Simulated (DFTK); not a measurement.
Input of a DFTK 0.8.2 run:

File run.jl:

```julia
using DFTK
using PseudoPotentialData
using Unitful, UnitfulAtomic
using LinearAlgebra, Printf
include("save.jl")
disable_threading()

# lattice vectors are the columns
lattice = austrip(1u"Å") * [        -1.641          1.641          1.641;
                    1.641         -1.641          1.641;
                    1.641          1.641         -1.641]
symbols   = [:Ti]
positions = [[0.0, 0.0, 0.0]]
pseudopotentials = PseudoFamily("dojo.nc.sr.pbe.v0_4_1.standard.upf")
elements = Dict(s => ElementPsp(s, pseudopotentials) for s in unique(symbols))
atoms    = [elements[s] for s in symbols]

build_model(lattice, positions; symmetries=true) =
    model_DFT(lattice, atoms, positions;
              functionals=PBE(),
              temperature=austrip(0.1u"eV"),
              smearing=Smearing.Gaussian(),
              symmetries)
Ecut  = 42.0  # hartree
kgrid = [11, 11, 11]
tol   = 1e-6
to_GPa = ustrip(uconvert(u"GPa", 1u"hartree/bohr^3"))

model = build_model(lattice, positions)
basis = PlaneWaveBasis(model; Ecut, kgrid)
display(basis)
scfres = self_consistent_field(basis;
                               tol,
                               nbandsalg=AdaptiveBands(model; n_bands_converge=11))
display(scfres.energies)
@printf "Fermi level: %.6f eV\n" ustrip(auconvert(u"eV", something(scfres.εF, NaN)))
forces = compute_forces_cart(scfres)
println("Forces (eV/Å)")
for (s, f) in zip(symbols, forces)
    @printf "%-3s %12.6f %12.6f %12.6f\n" s ustrip.(auconvert.(u"eV/Å", f))...
end
stress = compute_stresses_cart(scfres)
println("Stress (GPa)")
display(round.(stress * to_GPa; digits=4))
println("Levels at the first k-point (eV): ", round.(ustrip.(auconvert.(u"eV", scfres.eigenvalues[1][1:scfres.n_bands_converge])); digits=4))
save_scf!(scfres; forces, stress)
```

Potentials or basis: dojo.nc.sr.pbe.v0_4_1.standard.upf (PBE).

The run is started by

```sh
$ julia --threads=1 run.jl  # save.jl only writes the numbers to a file and isn't shown; printed stress counts tension as positive; times include loading and compiling
```

**Question.** What does it give for the band gap on the k mesh?

**Answer.** None (metal or under the smearing width).

**Question.** Predict the pressure.

**Answer.** -2.5 GPa.

Timing: the PBE single point behind this took 3 min of wall time on one thread of AMD EPYC 7571. The host was shared with other jobs.
